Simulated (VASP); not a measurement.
# SrGaSiH (P3m1) in VASP: a series of runs

One crystal, SrGaSiH, is run at these levels: r2SCAN; tasks: single point.

All numbers are computed with VASP 6.6.1; they aren't measurements. Logs are shortened: lines on timing, memory, paths and dates and some standing lists are left out, and cuts for length are marked.

## (1) Starting point

Symmetry: P3m1, No. 156, trigonal system. The conventional cell has a = 4.167 Å, b = 4.167 Å, c = 4.971 Å, α = 90.00°, β = 90.00°, γ = 120.00°. Sr (site symmetry 3m) is surrounded by 3 H at 2.46 Å. Ga (site symmetry 3m) has 1 H at 1.74 Å as nearest neighbours. H (site symmetry 3m) is surrounded by 1 Ga at 1.74 Å. Si (site symmetry 3m) is surrounded by 3 Ga at 2.46 Å.

## (2) Single point, r2SCAN, collinear spin, typed start

The input, POSCAR:

```
SrGaSiH
1.0
    2.0837343196      3.6091337110      0.0000000000
   -2.0837343196      3.6091337110      0.0000000000
    0.0000000000      0.0000000000      4.9709020286
Sr Ga H Si
1 1 1 1
Direct
    0.0000000000      0.0000000000     -0.0001090787
    0.6666666667      0.6666666667      0.5499036201
    0.6666666667      0.6666666667      0.8995081706
    0.3333333333      0.3333333333      0.4475972880
```

The input, INCAR.step1:

```
ALGO = Normal ; EDIFF = 1E-4
ENCUT = 520 ; GGA = PE
ISMEAR = -5 ; ISPIN = 2
LASPH = True ; LCHARG = False
LREAL = False ; LWAVE = True
MAGMOM = 3 2 3 3 ; NBANDS = 26
NELM = 150 ; PREC = Accurate
SIGMA = 0.1
```

The input, INCAR.step2:

```
ALGO = Normal ; EDIFF = 1E-6
ENCUT = 520 ; ISIF = 2
ISMEAR = -5 ; ISPIN = 2
ISTART = 1 ; LASPH = True
LCHARG = False ; LMIXTAU = True
LORBIT = 11 ; LREAL = False
LWAVE = False ; MAGMOM = 3 2 3 3
METAGGA = R2SCAN ; NBANDS = 26
NELM = 150 ; PREC = Accurate
SIGMA = 0.1
```

The input, KPOINTS:

```
k-points
0
Gamma
  5 5 4
```

Potentials or basis: VASP PAW PBE potentials, release 64 (Sr_sv, Ga_d, H, Si).

Command:

```bash
cat potpaw_PBE.64/Sr_sv/POTCAR potpaw_PBE.64/Ga_d/POTCAR potpaw_PBE.64/H/POTCAR potpaw_PBE.64/Si/POTCAR > POTCAR
cp INCAR.step1 INCAR
mpirun -np 1 vasp_std > vasp.out
cp INCAR.step2 INCAR
mpirun -np 1 vasp_std > vasp.out
```

OUTCAR:

```text
EDIFF = 1E-6
   ENCUT = 520
   ISIF = 2
   ISMEAR = -5
   ISPIN = 2
   ISTART = 1
   LASPH = True
   LORBIT = 11
   LREAL = False
   METAGGA = R2SCAN
   NELM = 150
   PREC = Accurate

 ion  position               nearest neighbor table
   1  0.000  0.000  1.000-   3 2.46   3 2.46   3 2.46   4 3.28   4 3.28   4 3.28   2 3.29   2 3.29
                             2 3.29   2 3.64   2 3.64   2 3.64   4 3.65   4 3.65   4 3.65
   2  0.667  0.667  0.550-   3 1.74   4 2.46   4 2.46   4 2.46   1 3.29   1 3.29   1 3.29   1 3.64
                             1 3.64   1 3.64
   3  0.667  0.667  0.900-   2 1.74   1 2.46   1 2.46   1 2.46
   4  0.333  0.333  0.448-   2 2.46   2 2.46   2 2.46   1 3.28   1 3.28   1 3.28   1 3.65   1 3.65
                             1 3.65

  LATTYP: Found a hexagonal cell.
 ALAT       =     4.1674686392
 C/A-ratio  =     1.1927869071

  Lattice vectors:

 A1 = (   2.0837343196,  -3.6091337110,   0.0000000000)
 A2 = (   2.0837343196,   3.6091337110,   0.0000000000)
 A3 = (   0.0000000000,   0.0000000000,   4.9709020286)

Analysis of symmetry for initial positions (statically):
=====================================================================
 Subroutine PRICEL returns:
 Original cell was already a primitive cell.

 Routine SETGRP: Setting up the symmetry group for a
 hexagonal supercell.

 Subroutine GETGRP returns: Found  6 space group operations
 (whereof  6 operations were pure point group operations)
 out of a pool of 24 trial point group operations.

The static configuration has the point symmetry C_3v.

Analysis of symmetry for dynamics (positions and initial velocities):
=====================================================================
 Subroutine PRICEL returns:
 Original cell was already a primitive cell.

 Routine SETGRP: Setting up the symmetry group for a
 hexagonal supercell.

 Subroutine GETGRP returns: Found  6 space group operations
 (whereof  6 operations were pure point group operations)
 out of a pool of 24 trial point group operations.

The dynamic configuration has the point symmetry C_3v.

Analysis of structural, dynamic, and magnetic symmetry:
=====================================================================
 Subroutine PRICEL returns:
 Original cell was already a primitive cell.

 Routine SETGRP: Setting up the symmetry group for a
 hexagonal supercell.

 Subroutine GETGRP returns: Found  6 space group operations
 (whereof  6 operations were pure point group operations)
 out of a pool of 24 trial point group operations.

The overall configuration has the point symmetry C_3v.

 Subroutine INISYM returns: Found  6 space group operations
 (whereof  6 operations are pure point group operations),
 and found     1 'primitive' translations

----------------------------------------------------------------------------------------

                                     Primitive cell

  volume of cell :      74.7671

  direct lattice vectors                    reciprocal lattice vectors
     2.083734320  3.609133711  0.000000000     0.239953815  0.138537400  0.000000000
    -2.083734320  3.609133711  0.000000000    -0.239953815  0.138537400  0.000000000
     0.000000000  0.000000000  4.970902029     0.000000000  0.000000000  0.201170732

  length of vectors
     4.167468639  4.167468639  4.970902029     0.277074800  0.277074800  0.201170732

  position of ions in fractional coordinates (direct lattice)
     0.000000000  0.000000000  0.999890921
     0.666666667  0.666666667  0.549903620
     0.666666667  0.666666667  0.899508171
     0.333333333  0.333333333  0.447597288

  ion indices of the primitive-cell ions
   primitive index   ion index
                 1           1
                 2           2
                 3           3
                 4           4

----------------------------------------------------------------------------------------

 KPOINTS: k-points

Automatic generation of k-mesh.
 Grid dimensions read from file:
 generate k-points for:    5    5    4

 Generating k-lattice:

  Cartesian coordinates                     Fractional coordinates (reciprocal lattice)
     0.047990763  0.027707480  0.000000000     0.200000000  0.000000000  0.000000000
    -0.047990763  0.027707480  0.000000000     0.000000000  0.200000000  0.000000000
     0.000000000  0.000000000  0.050292683     0.000000000  0.000000000  0.250000000

  Length of vectors
     0.055414960  0.055414960  0.050292683

  Shift w.r.t. Gamma in fractional coordinates (k-lattice)
     0.000000000  0.000000000  0.000000000

 TETIRR: Found    134 inequivalent tetrahedra from      600

 Subroutine IBZKPT returns following result:
 ===========================================

 Found     17 irreducible k-points:

 Following reciprocal coordinates:
            Coordinates               Weight
  0.000000  0.000000  0.000000      1.000000
  0.200000 -0.000000  0.000000      6.000000
  0.400000  0.000000  0.000000      6.000000
  0.400000  0.200000  0.000000      6.000000
 -0.400000  0.200000  0.000000      6.000000
  0.000000  0.000000  0.250000      2.000000
[... 9 lines left out ...]
  0.400000  0.200000  0.500000      6.000000
 -0.400000  0.200000  0.500000      6.000000
   k-points           NKPTS =     17   k-points in BZ     NKDIM =     17   number of bands    NBANDS=     26
   number of dos      NEDOS =    301   number of ions     NIONS =      4
   total plane-waves  NPLWV =  40960
   dimension x,y,z NGX =    32 NGY =   32 NGZ =   40
   dimension x,y,z NGXF=    64 NGYF=   64 NGZF=   80
   ions per type =               1   1   1   1
   NGX,Y,Z   is equivalent  to a cutoff of  12.77, 12.77, 13.38 a.u.
   NGXF,Y,Z  is equivalent  to a cutoff of  25.53, 25.53, 26.76 a.u.
 SYSTEM =  unknown system
   PREC   = accura    normal or accurate (medium, high low for compatibility)
   ISTART =      1    job   : 0-new  1-cont  2-samecut
   ICHARG =      0    charge: 1-file 2-atom 10-const
   ISPIN  =      2    spin polarized calculation?
   LNONCOLLINEAR =      F non collinear calculations
   LSORBIT =      F    spin-orbit coupling
   LASPH  =      T    aspherical Exc in radial PAW
   ENCUT  =  520.0 eV  38.22 Ry    6.18 a.u.   7.75  7.75  9.24*2*pi/ulx,y,z
   NELM   =    150;   NELMIN=  2; NELMDL=  0     # of ELM steps
   EDIFF  = 0.1E-05   stopping-criterion for ELM
   LREAL  =      F    real-space projection
   EDIFFG = 0.1E-04   stopping-criterion for IOM
   NSW    =      0    number of steps for IOM
   IBRION =     -1    ionic relax: 0-MD 1-quasi-New 2-CG
   NFREE  =      0    steps in history (QN), initial steepest desc. (CG)
   ISIF   =      2    stress and relaxation
   ISYM   =      2    0-nonsym 1-usesym 2-fastsym
   POTIM  = 0.5000    time-step for ionic-motion
   TEBEG  =    0.0;   TEEND  =   0.0 temperature during run
   PSTRESS=    0.0 pullay stress
   NELECT =      28.0000    total number of electrons
   NUPDOWN=      -1.0000    fix difference up-down
   EMIN   =  10.00;   EMAX   =-10.00  energy-range for DOS
   EFERMI =   0.00;   METHOD = LEGACY
   ISMEAR =    -5;   SIGMA  =   0.10  broadening in eV -4-tet -1-fermi 0-gaus
   EFERMI_NEDOS =   21; number of points for ismear=-14 and -15
   IALGO  =     38    algorithm
   IMIX   =      4    mixing-type and parameters
     AMIX     =   0.40;   BMIX     =  1.00
     AMIX_MAG =   1.60;   BMIX_MAG =  1.00
  volume/ion in A,a.u.               =      18.69       126.14
  Fermi-wavevector in a.u.,A,eV,Ry     =   1.180024  2.229921 18.945508  1.392456
  Thomas-Fermi vector in A             =   2.316324
   LORBIT       =     11    0 simple, 1 ext, 2 COOP (PROOUT), +10 PAW based schemes
   METAGGA = R2SCAN    functional components
   LHFCALC =     F    Hartree Fock is set to
   AEXX    =    0.0000 exact exchange contribution
   IVDW    =     0    specifies the selected vdW correction
   LEPSILON=     F    determine dielectric tensor
   LRPA    =     F    only Hartree local field effects (RPA)
 spin polarized calculation
 Fermi weights with tetrahedron method with Bloechl corrections
  energy-cutoff  :      520.00
  volume of cell :       74.77
 maximum number of plane-waves:      2034
   NGX = 15   NGY = 15   NGZ = 19

 number of electron      27.9999994 magnetization       0.0000000

 number of electron      27.9999994 magnetization      -0.0000000

 Free energy of the ion-electron system (eV)
  ---------------------------------------------------
  ext. energy  EPLUGINS =         0.00000000
  ---------------------------------------------------
  free energy    TOTEN  =       -40.78267396 eV

  energy without entropy =      -40.78267396  energy(sigma->0) =      -40.78267396

 E-fermi :   4.3033     XC(G=0): -10.2437

 val. band max:        4.2075918781   @ k =   0.0000   0.0000   0.5000
 cond. band min:       5.0640885630   @ k =   0.4000   0.0000   0.0000
 fundamental gap:      0.8564966849
 Fermi energy:         4.3032897856

 spin component 1

 k-point     1 :       0.0000    0.0000    0.0000
  band No.  band energies     occupation
      1     -32.4062      1.00000
      2     -13.9188      1.00000
      3     -13.7181      1.00000
      4     -13.7181      1.00000
      5     -11.1290      1.00000
      6     -11.0437      1.00000
[... 18 lines left out ...]
     25      13.0266      0.00000
     26      13.0266      0.00000

 k-point     2 :       0.2000   -0.0000    0.0000
  band No.  band energies     occupation
      1     -32.4006      1.00000
      2     -13.9047      1.00000
      3     -13.8172      1.00000
      4     -13.7363      1.00000
      5     -11.1205      1.00000
      6     -11.0471      1.00000
[... 18 lines left out ...]
     25      14.1185      0.00000
[... 405 lines left out ...]
     25      14.2370      0.00000
     26      15.2218      0.00000

 k-point    17 :      -0.4000    0.2000    0.5000
  band No.  band energies     occupation
      1     -32.3882      1.00000
      2     -13.9488      1.00000
      3     -13.9037      1.00000
      4     -13.8262      1.00000
      5     -11.0956      1.00000
      6     -11.0558      1.00000
[... 18 lines left out ...]
     25      14.0450      0.00000
     26      14.8380      0.00000
 Fermi energy:         4.3032897856

 spin component 2

 k-point     1 :       0.0000    0.0000    0.0000
  band No.  band energies     occupation
      1     -32.4062      1.00000
      2     -13.9188      1.00000
      3     -13.7181      1.00000
      4     -13.7181      1.00000
      5     -11.1290      1.00000
      6     -11.0437      1.00000
[... 18 lines left out ...]
     25      13.0266      0.00000
     26      13.0266      0.00000

 k-point     2 :       0.2000   -0.0000    0.0000
  band No.  band energies     occupation
      1     -32.4006      1.00000
      2     -13.9047      1.00000
      3     -13.8172      1.00000
      4     -13.7363      1.00000
      5     -11.1205      1.00000
      6     -11.0471      1.00000
[... 18 lines left out ...]
     25      14.1185      0.00000
[... 405 lines left out ...]
     25      14.2370      0.00000
     26      15.2391      0.00000

 k-point    17 :      -0.4000    0.2000    0.5000
  band No.  band energies     occupation
      1     -32.3882      1.00000
      2     -13.9488      1.00000
      3     -13.9037      1.00000
      4     -13.8262      1.00000
      5     -11.0956      1.00000
      6     -11.0558      1.00000
[... 18 lines left out ...]
     25      14.0450      0.00000
     26      14.8380      0.00000

------------------------ aborting loop because EDIFF is reached ----------------------------------------

  FORCE on cell =-STRESS in cart. coord.  units (eV):
  Direction    XX          YY          ZZ          XY          YZ          ZX
  --------------------------------------------------------------------------------------
  -------------------------------------------------------------------------------------
  Total        0.0266431      0.0266431      0.0180484      0.0000000      0.0000000     -0.0000000
  in kB        0.5709336      0.5709336      0.3867580      0.0000000      0.0000000     -0.0000000
  external PRESSURE =       0.5095417 kB  Pullay stress =       0.0000000 kB

 VOLUME and BASIS-vectors are now :
 -----------------------------------------------------------------------------
  energy-cutoff  :      520.00
  volume of cell :       74.77
      direct lattice vectors                 reciprocal lattice vectors
     2.083734320  3.609133711  0.000000000     0.239953815  0.138537400  0.000000000
    -2.083734320  3.609133711  0.000000000    -0.239953815  0.138537400  0.000000000
     0.000000000  0.000000000  4.970902029     0.000000000  0.000000000  0.201170732

 POSITION                                       TOTAL-FORCE (eV/Angst)
 -----------------------------------------------------------------------------------
      0.00000      0.00000      4.97036         0.000000     -0.000000      0.000292
      0.00000      4.81218      2.73352        -0.000000      0.000000     -0.011860
      0.00000      4.81218      4.47137        -0.000000     -0.000000      0.007007
      0.00000      2.40609      2.22496        -0.000000     -0.000000      0.004561
 -----------------------------------------------------------------------------------
    total drift:                                0.000000     -0.000004     -0.000668

  FREE ENERGIE OF THE ION-ELECTRON SYSTEM (eV)
  ---------------------------------------------------
  free  energy   TOTEN  =       -40.7826739593 eV

  energy  without entropy=      -40.7826739593  energy(sigma->0) =      -40.78267396

 total charge

# of ion       s       p       d       tot
------------------------------------------
    1        2.005   5.867   0.223   8.095
    2        0.853   0.887   9.984  11.724
    3        0.558   0.008   0.000   0.566
    4        0.745   0.951   0.000   1.695
--------------------------------------------------
tot          4.160   7.713  10.207  22.080

 magnetization (x)

# of ion       s       p       d       tot
------------------------------------------
    1       -0.000  -0.000  -0.000  -0.000
    2       -0.000  -0.000   0.000  -0.000
    3       -0.000  -0.000   0.000  -0.000
    4        0.000   0.000   0.000   0.000
--------------------------------------------------
tot         -0.000  -0.000   0.000  -0.000
```

It took 2.2 min on 1 thread of Intel Xeon Platinum 8488C (Sapphire Rapids), shared host; peak memory 0.28 GiB.

What came out:

```
Free energy                                           : -40.7827 eV
Pressure                                              : 0.1 GPa
Largest force                                         : 0.012 eV/Å
Band gap on the k mesh                                : 0.86 eV, indirect (least direct gap 1.62 eV)
Net moment                                            : 0.00 μB per cell
Valence electrons inside the program's atomic spheres : Sr 8.10; Ga 11.72; H 0.57; Si 1.70
```

Forces on the atoms (eV/Å):
```
Sr   0.000  0.000  0.000
Ga   0.000  0.000 -0.012
H    0.000  0.000  0.007
Si   0.000  0.000  0.005
```

Levels at points of the mesh, in eV from the valence-band top:
Spin up:
| k point | band 12 | band 13 | band 14 | band 15 | band 16 | band 17 |
| --- | --- | --- | --- | --- | --- | --- |
| (0.00, 0.00, 0.00) | -1.69 | -0.63 | -0.63 | 1.24 | 3.46 | 3.46 |
| (0.00, 0.00, 0.50) | -0.19 | -0.19 | 0.00 | 1.62 | 2.03 | 2.03 |
Spin down:
| k point | band 11 | band 12 | band 13 | band 14 | band 15 | band 16 | band 17 | band 18 |
| --- | --- | --- | --- | --- | --- | --- | --- | --- |
| (0.00, 0.00, 0.00) | -4.77 | -1.69 | -0.63 | -0.63 | 1.24 | 3.46 | 3.46 | 4.74 |
| (0.00, 0.00, 0.50) | -6.42 | -0.19 | -0.19 | 0.00 | 1.62 | 2.03 | 2.03 | 3.25 |

Caveat: the PAW data sets were made with another functional, which shifts forces and pressure a little; an odd mesh through Γ misses points on the zone boundary, where band edges often lie. r2SCAN opens gaps a little over a GGA but as a rule still falls short of measured ones.

## (3) Single point, r2SCAN

The input, POSCAR:

```
SrGaSiH
1.0
    2.0837343527      3.6091337683      0.0000000000
   -2.0837343527      3.6091337683      0.0000000000
    0.0000000000      0.0000000000      4.9709019752
Sr Ga H Si
1 1 1 1
Direct
    0.0000000000      0.0000000000     -0.0001090032
    0.6666666667      0.6666666667      0.5499036099
    0.6666666667      0.6666666667      0.8995081372
    0.3333333333      0.3333333333      0.4475972561
```

The input, INCAR.step1:

```
PREC     = Accurate       # precision mode
ENCUT    = 520            # plane-wave cutoff, eV
ISMEAR   = -5             # smearing method
SIGMA    = 0.1            # smearing width, eV
LREAL    = F              # projectors in reciprocal space
LASPH    = T              # aspherical terms in the spheres
NELM     = 80             # most SCF steps
NBANDS   = 22             # bands
GGA      = PE             # functional
ALGO     = Normal         # electronic algorithm
EDIFF    = 1E-4           # SCF threshold, eV
LWAVE    = T              # write WAVECAR
LCHARG   = F              # write CHGCAR
```

The input, INCAR.step2:

```
PREC     = Accurate       # precision mode
ENCUT    = 520            # plane-wave cutoff, eV
EDIFF    = 1E-6           # SCF threshold, eV
ISMEAR   = -5             # smearing method
SIGMA    = 0.1            # smearing width, eV
LREAL    = F              # projectors in reciprocal space
LASPH    = T              # aspherical terms in the spheres
NELM     = 80             # most SCF steps
ALGO     = Normal         # electronic algorithm
ISIF     = 2              # what is computed and relaxed
LWAVE    = F              # write WAVECAR
LCHARG   = F              # write CHGCAR
METAGGA  = R2SCAN         # meta-GGA
LMIXTAU  = T            
NBANDS   = 22             # bands
ISTART   = 1
```

The input, KPOINTS:

```
Automatic mesh
0
Gamma
  5 5 4
```

Potentials or basis: VASP PAW PBE potentials, release 64 (Sr_sv, Ga_d, H, Si).

Command:

```bash
cat potpaw_PBE.64/Sr_sv/POTCAR potpaw_PBE.64/Ga_d/POTCAR potpaw_PBE.64/H/POTCAR potpaw_PBE.64/Si/POTCAR > POTCAR
cp INCAR.step1 INCAR
mpirun -np 1 vasp_std > vasp.out
cp INCAR.step2 INCAR
mpirun -np 1 vasp_std > vasp.out
```

Run time: 77 s. Hardware: 1 thread of Intel Xeon Platinum 8488C (Sapphire Rapids), shared host; peak memory 0.22 GiB.

It converged, with:

```yaml
Free_energy: -40.7827 eV
Pressure: 0.1 GPa
Largest_force: 0.012 eV/Å
Band_gap_on_the_k_mesh: 0.86 eV, indirect (least direct gap 1.62 eV)
```

Forces on the atoms (eV/Å):
```
Sr   0.000  0.000  0.000
Ga   0.000  0.000 -0.012
H    0.000  0.000  0.007
Si   0.000  0.000  0.005
```

Levels at points of the mesh, in eV from the valence-band top:
```tsv
k point	band 12	band 13	band 14	band 15	band 16	band 17
(0.00, 0.00, 0.00)	-1.69	-0.63	-0.63	1.24	3.46	3.46
(0.00, 0.00, 0.50)	-0.19	-0.19	0.00	1.62	2.03	2.03
```

Caveat: the PAW data sets were made with another functional, which shifts forces and pressure a little; an odd mesh through Γ misses points on the zone boundary, where band edges often lie.
